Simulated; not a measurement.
The system is MnAu2.

```
CELL_PARAMETERS angstrom
-1.68150 1.68150 4.29600
1.68150 -1.68150 4.29600
1.68150 1.68150 -4.29600
ATOMIC_POSITIONS crystal
Au 0.65000 0.65000 0.00000
Au 0.35000 0.35000 0.00000
Mn 0.00000 0.00000 0.00000
```

```yaml
Program: an electronic-structure code
Task: relaxation of cell and atoms
Functional: PBEsol
Potentials_or_basis: built-in PAW
Cutoff: "420 eV (not typed: the program's choice for these potentials)"
k_mesh: 8 × 8 × 8
Occupations: fermi-dirac, width 0.05 eV
Spin: collinear spin, ferromagnetic start
Starting_moments: "[0.0, 0.0, 4.0] μB"
```

At the start: volume 16.20 Å³/atom.

Where does the relaxation end?

It ends after 5 steps and the volume is 15.99 Å³/atom (-1.3 %); space group I4/mmm (No. 139, to 0.05 Å); moment 3.92 μB per cell.

Step by step:
```csv
step,energy change (eV),largest force (eV/Å),volume (Å³)
1,0.0000,1.9967,48.59
2,-0.1788,0.1170,48.47
3,-0.1820,0.0158,47.86
4,-0.1821,0.0007,47.97
5,-0.1819,0.0007,47.97
```

Final structure:
```
Au Mn
1.0
    -1.67096    1.67096    4.29544
     1.67096   -1.67096    4.29544
     1.67096    1.67096   -4.29544
Au Mn
2 1
Direct
  0.66110 0.66110 0.00000
  0.33890 0.33890 0.00000
  0.00000 0.00000 0.00000
```

Caveat: the plane-wave basis is chosen anew once the cell has moved, so the energies of steps on either side of that aren't comparable; the PAW data sets come from PBE, with cores solved anew for the run's functional, which leaves a small shift of forces and pressure.

The PBEsol cell relaxation behind this (3 atoms in its input) took 41 s of wall time on 2 threads of Arm Neoverse V2, with a peak memory of 0.48 GiB. The command was `dft run input.yaml --threads 2 --pin off --max-ram 5632MiB --backend cpu --events-out ev --progress --plain --runs-dir out`. The host was shared, and the program was a development build.
